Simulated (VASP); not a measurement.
Runs of VASP 6.6.1 on TbO2. Symmetry: Fm-3m, No. 225, cubic system. The conventional cell has a = 5.220 Å, b = 5.220 Å, c = 5.220 Å, α = 90.00°, β = 90.00°, γ = 90.00°. Tb (site symmetry m-3m) is surrounded by 8 O at 2.26 Å. O (site symmetry -43m) is surrounded by 4 Tb at 2.26 Å. 

```tsv
level	gap on the mesh (eV)	pressure (GPa)	moment (μB)
r2SCAN	0.76	6.4	7.00
BLYP	0.33	20.7	6.99
LDA	0.24	0.6	6.98
TPSS	0.44	(c)	7.00
SCAN	0.73	4.7	7.00
PW91	(b)	(a)	6.99
RPBE	0.34	17.8	6.99
revPBE	0.34	(d)	6.99
```

Alike in all rows: task band structure; potentials or basis VASP PAW PBE potentials, release 64 (Tb, O); spin collinear, ferromagnetic start; cell as given; k mesh 7 × 7 × 7; cutoff (eV) 520; smearing fermi-dirac 0.05 eV.

Estimate the missing entries.

(a) 13.5; (b) 0.27; (c) 9.4; (d) 16.9.

Caveats: the magnetic or orbital state may not be the lowest; the PAW data sets were made with another functional, which shifts forces and pressure a little; spin-orbit coupling is left out, which moves the levels of the heavy elements; the mesh misses the band edges, which the band path finds closer together; without U or exact exchange the f levels are misplaced, which can shift volumes.

A k mesh can miss the band edges, and the runs leave out spin-orbit coupling on Tb.

Runs at the PBE level aren't shown here.

Timing: 8 timed runs behind this (inputs of 3 atoms) took 2.9 to 12 min of wall time each (median 4.6 min), on one MPI rank of Intel Xeon 6975P-C (Granite Rapids). Among them: RPBE band structure, 2.9 min; LDA band structure, 3.6 min; SCAN band structure, 11 min; TPSS band structure, 12 min. The times give a sense of scale, and aren't a controlled comparison. The hosts were shared with other jobs.
